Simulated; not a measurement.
Below is a relaxed structure of Ti₆O. The cell was found from a structure generator's guess, not taken from experiment.

Level of theory: DFT PBE, scalar-relativistic, plane waves, PAW. Cutoff 420 eV, Γ-centred mesh, Gaussian smearing, no spin polarisation.

```
Ti O
1.0
     0.00000    4.01586    4.01586
     4.01586    0.00000    4.01586
     4.01586    4.01586    0.00000
Ti O
6 1
Direct
  0.74208 0.25792 0.25792
  0.25792 0.74208 0.74208
  0.25792 0.74208 0.25792
  0.74208 0.25792 0.74208
  0.25792 0.25792 0.74208
  0.74208 0.74208 0.25792
  0.00000 0.00000 0.00000
```

Formation energies are uncorrected and refer to the elements' standard structures at the same level (O₂ as a molecule).

Problem. What space group does it have?

Solution. Fm-3m (No. 225). Conventional cell: a = 8.032 Å. Ti has 1 O at 2.07 Å, 4 Ti at 2.75 Å and 4 Ti at 2.93 Å; around O lie 6 Ti at 2.07 Å.

Problem. How far does it lie from the elements in energy?

Solution. +0.01 eV/atom. The formation energy is too near zero to say whether this cell lies below the elements.

Problem. Is it a metal?

Solution. Yes, bands cross the Fermi level on the 8×8×8 mesh.

The last run used an 8×8×8 mesh for its 7-atom cell and Gaussian smearing of 0.10 eV. For metals, differences of a few meV/atom aren't resolved. Symmetry constrained the relaxation, so the result can be a saddle point. Another cell of Ti6O relaxed alike, in P-31m (a cell as deposited in COD), lies 0.82 eV/atom lower, so this cell isn't the stable form at this level.

Wall times with 7 atoms in the input, where recorded: PBE single point, 2.7 s; PBE cell relaxation (3 runs), 13 to 49 s each. They ran on one thread of AMD EPYC 9R45 (Zen 5). Launch command: `dft run input.yaml --threads 1 --pin off --max-ram 2560MiB --backend cpu --events-out ev --progress --plain --runs-dir out`. Each time covers all that its run computed. The hosts were shared, and the program was a development build.
